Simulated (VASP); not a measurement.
# TlCl (Fm-3m) in VASP: further runs, part 2 of 3

VASP 6.6.1.

## (3) G0W0 quasiparticle levels, LDA

Contents of POSCAR:

```
TlCl
1.0
    0.0000000000      3.2195507644      3.2195507644
    3.2195507644      0.0000000000      3.2195507644
    3.2195507644      3.2195507644      0.0000000000
Tl Cl
1 1
Direct
    0.0000000000      0.0000000000      0.0000000000
    0.5000000000      0.5000000000      0.5000000000
```

Contents of INCAR.step1:

```
SYSTEM = TlCl
  PREC = Accurate
  ENCUT = 450
  EDIFF = 1E-8
  ISMEAR = 0
  SIGMA = 0.01
  LREAL = .FALSE.
  LASPH = .TRUE.
  NELM = 80
  ALGO = Fast
  LWAVE = .TRUE.
  LCHARG = .FALSE.
  GGA = CA
```

Contents of INCAR.step2:

```
SYSTEM = TlCl
  PREC = Accurate
  ENCUT = 450
  EDIFF = 1E-8
  ISMEAR = 0
  SIGMA = 0.01
  LREAL = .FALSE.
  LASPH = .TRUE.
  NELM = 1
  ALGO = Exact
  LWAVE = .TRUE.
  LCHARG = .FALSE.
  GGA = CA
  NBANDS = 306
  LOPTICS = .TRUE.
  ISTART = 1
```

Contents of INCAR.step3:

```
SYSTEM = TlCl
  PREC = Accurate
  ENCUT = 450
  EDIFF = 1E-8
  ISMEAR = 0
  SIGMA = 0.01
  LREAL = .FALSE.
  LASPH = .TRUE.
  ALGO = EVGW0
  LWAVE = .TRUE.
  LCHARG = .FALSE.
  GGA = CA
  NELMGW = 1
  NBANDS = 306
  ENCUTGW = 120
  NOMEGA = 48
  PRECFOCK = Fast
  ISTART = 1
  NBANDSGW = 19
```

Contents of INCAR.step4:

```
SYSTEM = TlCl
  PREC = Accurate
  ENCUT = 450
  EDIFF = 1E-8
  ISMEAR = 0
  SIGMA = 0.01
  LREAL = .FALSE.
  LASPH = .TRUE.
  ALGO = BSE
  LWAVE = .FALSE.
  LCHARG = .FALSE.
  GGA = CA
  NBANDS = 306
  ENCUTGW = 120
  NBANDSO = 3
  NBANDSV = 4
  ANTIRES = 0
  OMEGAMAX = 20
  PRECFOCK = Fast
  ISTART = 1
  NBSEEIG = 10
```

Contents of KPOINTS:

```
regular mesh
0
G
  4 4 4
  0 0 0
```

Potentials or basis: VASP PAW LDA potentials, release 64 (Tl_d_GW, Cl_GW).

Launch:

```
cat potpaw_LDA.64/Tl_d_GW/POTCAR potpaw_LDA.64/Cl_GW/POTCAR > POTCAR
cp INCAR.step1 INCAR
mpirun -np 1 vasp_std > vasp.out
cp INCAR.step2 INCAR
mpirun -np 1 vasp_std > vasp.out
cp INCAR.step3 INCAR
mpirun -np 1 vasp_std > vasp.out
cp INCAR.step4 INCAR
mpirun -np 1 vasp_std > vasp.out
```

OUTCAR:

```text
SYSTEM = TlCl
   PREC = Accurate
   ENCUT = 450
   EDIFF = 1E-8
   ISMEAR = 0
   LREAL = .FALSE.
   LASPH = .TRUE.
   GGA = CA
   ENCUTGW = 120
   PRECFOCK = Fast
   ISTART = 1

 ion  position               nearest neighbor table
   1  0.000  0.000  0.000-
   2  0.500  0.500  0.500-

  LATTYP: Found a face centered cubic cell.
 ALAT       =     6.4391015288

  Lattice vectors:

 A1 = (   0.0000000000,   3.2195507644,   3.2195507644)
 A2 = (   3.2195507644,   0.0000000000,   3.2195507644)
 A3 = (   3.2195507644,   3.2195507644,   0.0000000000)

Analysis of symmetry for initial positions (statically):
=====================================================================
[... 125 lines left out ...]
   IMIX   =      4    mixing-type and parameters
     AMIX     =   0.40;   BMIX     =  1.00
     AMIX_MAG =   1.60;   BMIX_MAG =  1.00
  volume/ion in A,a.u.               =      33.37       225.21
  Fermi-wavevector in a.u.,A,eV,Ry     =   1.130864  2.137023 17.399862  1.278854
  Thomas-Fermi vector in A             =   2.267562
   LORBIT       =      0    0 simple, 1 ext, 2 COOP (PROOUT), +10 PAW based schemes
   GGA     = CA    functional components
   LHFCALC =     T    Hartree Fock is set to
   PRECFOCK=fast      Normal, Fast or Accurate (Low or Medium for compatibility)
   ENCUT4O =  -1.0   cutoff for four orbital integrals eV
   NKREDX  =     1    reduce k-point grid by
   NKREDY  =     1    reduce k-point grid by
   NKREDZ  =     1    reduce k-point grid by
   AEXX    =    1.0000 exact exchange contribution
   HFSCREEN=    0.0000 screening length (either q_TF or 0.3 A-1)
   HFSCREENC=   0.0000 screening length for correlation (either q_TF or 0.3 A-1)
   ENCUTFOCK=  -1.0 apply spherical cutoff to Coloumb kernel
   IVDW    =     0    specifies the selected vdW correction
   LEPSILON=     F    determine dielectric tensor
   LRPA    =     F    only Hartree local field effects (RPA)
   LRPAFORCE           =     F    calculate RPA forces
   ENCUTGW             = 120.0    cutoff for response function in eV
   ENCUTGWSOFT         =  96.0    soft cutoff for Coulomb kernel in GW response function in eV
   ENCUTLF             =  -1.0    cutoff for local field effects
   NELMGW              =     1    number of iterations in solving QP/BSE equation
   NELMHF              =     1    number of iterations in the inner HF iteration
   NKREDLFX            =     1    NKREDLFY  =   1   NKREDLFZ  =   1
 non-spin polarized calculation
 Gauss-broadening in eV      SIGMA  =   0.01
  energy-cutoff  :      450.00
  volume of cell :       66.74
 maximum number of plane-waves:      1459
  NGX = 18; NGY = 18; NGZ = 18
   NGX = 15   NGY = 15   NGZ = 15
 maximum number of plane-waves:       210
 NGX is ok and might be reduce to    18

 BSE (scaLAPACK) attempting allocation of   0.009 Gbyte  rank=    768

=======================================================================
```

Wall time 8.5 min (1 thread of AMD EPYC 9R45 (Zen 5), shared host); peak memory 0.72 GiB.

What came out:

* Band gap on the k mesh, mean-field level: 2.14 eV, direct
* Quasiparticle gap: 4.28 eV
* Least direct quasiparticle gap: 4.28 eV

Dielectric function (mean over the directions given):
```tsv
energy (eV)	real part	imaginary part
0.32	3.92	0.01
1.28	4.08	0.03
2.32	4.59	0.08
3.36	7.10	1.07
4.40	6.66	0.69
5.45	4.99	5.85
6.49	-5.34	9.66
7.53	-2.29	2.01
8.57	-1.50	1.14
9.61	-1.20	0.87
10.57	0.42	1.01
11.61	-0.39	0.20
12.65	-0.54	0.21
13.69	0.37	0.38
14.73	-0.16	0.16
15.78	0.26	0.02
16.82	0.41	0.01
17.86	0.50	0.01
18.90	0.57	0.01
19.94	0.63	0.00
```

Lowest excitation energies (eV) and strengths:
```csv
energy,strength
3.598,7.4
3.598,7.39
3.598,7.39
3.616,0
5.006,19.7
5.006,19.7
5.006,19.7
5.070,0
5.070,0
5.070,0
```

Caveat: the k mesh is coarse (spacing up to 0.42 Å⁻¹), so the values aren't converged; bands, screening cutoff and mesh are small and nothing is extrapolated, so the quasiparticle values aren't converged; spectra need much finer meshes, so this one isn't converged; spin-orbit coupling is left out, which as a rule narrows the gap of such compounds by several tenths of an eV.

## (4) RPA correlation energy, PBE (volume scaled by 1.04)

Contents of POSCAR:

```
TlCl
1.0
    0.0000000000      3.2619181330      3.2619181330
    3.2619181330      0.0000000000      3.2619181330
    3.2619181330      3.2619181330      0.0000000000
Tl Cl
1 1
Direct
    0.0000000000      0.0000000000      0.0000000000
    0.5000000000      0.5000000000      0.5000000000
```

Contents of INCAR.step1:

```
PREC     = Accurate       # precision mode
ENCUT    = 400            # plane-wave cutoff, eV
EDIFF    = 1E-8           # SCF threshold, eV
ISMEAR   = 0              # smearing method
SIGMA    = 0.05           # smearing width, eV
LREAL    = F              # projectors in reciprocal space
LASPH    = T              # aspherical terms in the spheres
NELM     = 100            # most SCF steps
ALGO     = Normal         # electronic algorithm
LWAVE    = T              # write WAVECAR
LCHARG   = F              # write CHGCAR
GGA      = PE             # functional
```

Contents of INCAR.step2:

```
PREC     = Accurate       # precision mode
ENCUT    = 400            # plane-wave cutoff, eV
EDIFF    = 1E-8           # SCF threshold, eV
ISMEAR   = 0              # smearing method
SIGMA    = 0.05           # smearing width, eV
LREAL    = F              # projectors in reciprocal space
LASPH    = T              # aspherical terms in the spheres
NELM     = 1              # most SCF steps
ALGO     = EIGENVAL       # electronic algorithm
LWAVE    = F              # write WAVECAR
LCHARG   = F              # write CHGCAR
GGA      = PE             # functional
LHFCALC  = T              # exact exchange
AEXX     = 1.0            # exact-exchange fraction
ALDAC    = 0.0          
AGGAC    = 0.0          
ISTART   = 1            
PRECFOCK = Fast
```

Contents of INCAR.step3:

```
PREC     = Accurate       # precision mode
ENCUT    = 400            # plane-wave cutoff, eV
EDIFF    = 1E-8           # SCF threshold, eV
ISMEAR   = 0              # smearing method
SIGMA    = 0.05           # smearing width, eV
LREAL    = F              # projectors in reciprocal space
LASPH    = T              # aspherical terms in the spheres
NELM     = 1              # most SCF steps
ALGO     = Exact          # electronic algorithm
LWAVE    = T              # write WAVECAR
LCHARG   = F              # write CHGCAR
GGA      = PE             # functional
NBANDS   = 1272           # bands
LOPTICS  = T              # frequency-dependent dielectric function
ISTART   = 1
```

Contents of INCAR.step4:

```
PREC     = Accurate       # precision mode
ENCUT    = 400            # plane-wave cutoff, eV
EDIFF    = 1E-8           # SCF threshold, eV
ISMEAR   = 0              # smearing method
SIGMA    = 0.05           # smearing width, eV
LREAL    = F              # projectors in reciprocal space
LASPH    = T              # aspherical terms in the spheres
NELM     = 100            # most SCF steps
ALGO     = ACFDT          # electronic algorithm
LWAVE    = F              # write WAVECAR
LCHARG   = F              # write CHGCAR
GGA      = PE             # functional
NBANDS   = 1272           # bands
ENCUTGW  = 250            # cutoff of the response function
NOMEGA   = 12             # frequency points
ISTART   = 1            
PRECFOCK = Fast
```

Contents of KPOINTS:

```
regular mesh
0
Gamma
  3 3 3
```

Potentials or basis: VASP PAW PBE potentials, release 64 (Tl_d_GW, Cl_GW).

Launch:

```
cat potpaw_PBE.64/Tl_d_GW/POTCAR potpaw_PBE.64/Cl_GW/POTCAR > POTCAR
cp INCAR.step1 INCAR
mpirun -np 1 vasp_std > vasp.out
cp INCAR.step2 INCAR
mpirun -np 1 vasp_std > vasp.out
cp INCAR.step3 INCAR
mpirun -np 1 vasp_std > vasp.out
cp INCAR.step4 INCAR
mpirun -np 1 vasp_std > vasp.out
```

OUTCAR:

```text
PREC = Accurate
   ENCUT = 400
   EDIFF = 1E-8
   ISMEAR = 0
   LREAL = F
   LASPH = T
   NELM = 100
   GGA = PE
   ENCUTGW = 250
   ISTART = 1
   PRECFOCK = Fast

 ion  position               nearest neighbor table
   1  0.000  0.000  0.000-
   2  0.500  0.500  0.500-

  LATTYP: Found a face centered cubic cell.
 ALAT       =     6.5238362660

  Lattice vectors:

 A1 = (   0.0000000000,   3.2619181330,   3.2619181330)
 A2 = (   3.2619181330,   0.0000000000,   3.2619181330)
 A3 = (   3.2619181330,   3.2619181330,   0.0000000000)

Analysis of symmetry for initial positions (statically):
=====================================================================
[... 135 lines left out ...]
   AEXX    =    1.0000 exact exchange contribution
   HFSCREEN=    0.0000 screening length (either q_TF or 0.3 A-1)
   HFSCREENC=   0.0000 screening length for correlation (either q_TF or 0.3 A-1)
   ENCUTFOCK=  -1.0 apply spherical cutoff to Coloumb kernel
   IVDW    =     0    specifies the selected vdW correction
   LEPSILON=     F    determine dielectric tensor
   LRPA    =     F    only Hartree local field effects (RPA)
   LRPAFORCE           =     F    calculate RPA forces
   ENCUTGW             = 250.0    cutoff for response function in eV
   ENCUTGWSOFT         = 200.0    soft cutoff for Coulomb kernel in GW response function in eV
   ENCUTLF             =  -1.0    cutoff for local field effects
   NELMGW              =     1    number of iterations in solving QP/BSE equation
   NELMHF              =     1    number of iterations in the inner HF iteration
   NKREDLFX            =     1    NKREDLFY  =   1   NKREDLFZ  =   1
 non-spin polarized calculation
 Gauss-broadening in eV      SIGMA  =   0.05
  energy-cutoff  :      400.00
  volume of cell :       69.41
 maximum number of plane-waves:      1272
 NGX is ok and might be reduce to    30
  NGX = 18; NGY = 18; NGZ = 18
   NGX = 15   NGY = 15   NGZ = 15
 maximum number of plane-waves:       634

      cutoff energy     smooth cutoff   RPA   correlation   Hartree contr. to MP2
---------------------------------------------------------------------------------
            250.000           200.000      -26.1940711058      -39.2433286436
            238.095           190.476      -26.0572169055      -39.0933758575
            226.757           181.406      -25.9132709542      -38.9353207565
            215.959           172.768      -25.7597838459      -38.7664037063
            205.676           164.541      -25.5975356304      -38.5874440187
            195.882           156.705      -25.4274373715      -38.3992267936
            186.554           149.243      -25.2460270156      -38.1977504921
            177.670           142.136      -25.0555071467      -37.9853365660
  linear regression
  converged value                          -27.8860551089      -41.1141960927
```

OUTCAR.step2:

```text
PREC = Accurate
   ENCUT = 400
   EDIFF = 1E-8
   ISMEAR = 0
   LREAL = F
   LASPH = T
[... 274 lines left out ...]
 -----------------------------------------------------------------------------------
      0.00000      0.00000      0.00000        -0.000000      0.000000     -0.000000
      3.26192      3.26192      3.26192         0.000000     -0.000000      0.000000
 -----------------------------------------------------------------------------------
    total drift:                                0.000000     -0.000000     -0.000000

  FREE ENERGIE OF THE ION-ELECTRON SYSTEM (eV)
  ---------------------------------------------------
  free  energy   TOTEN  =       -12.2281250495 eV

  energy  without entropy=      -12.2281250495  energy(sigma->0) =      -12.22812505
```

It took 22 min on 1 thread of AMD EPYC 9R45 (Zen 5), shared host; peak memory 0.92 GiB.

Results:

| Quantity | Value |
| --- | --- |
| Band gap on the k mesh, mean-field level | 3.84 eV, direct |
| RPA correlation energy | -13.943 eV/atom |
| RPA total energy per cell | -40.114 eV |
| RPA correlation energy per cell | -27.886 eV |

Caveat: the k mesh is coarse (spacing up to 0.56 Å⁻¹), so the values aren't converged; spin-orbit coupling is left out, which as a rule narrows the gap of such compounds by several tenths of an eV; an odd mesh through Γ misses points on the zone boundary, where band edges often lie.

(Continued in part 3 of 3.)
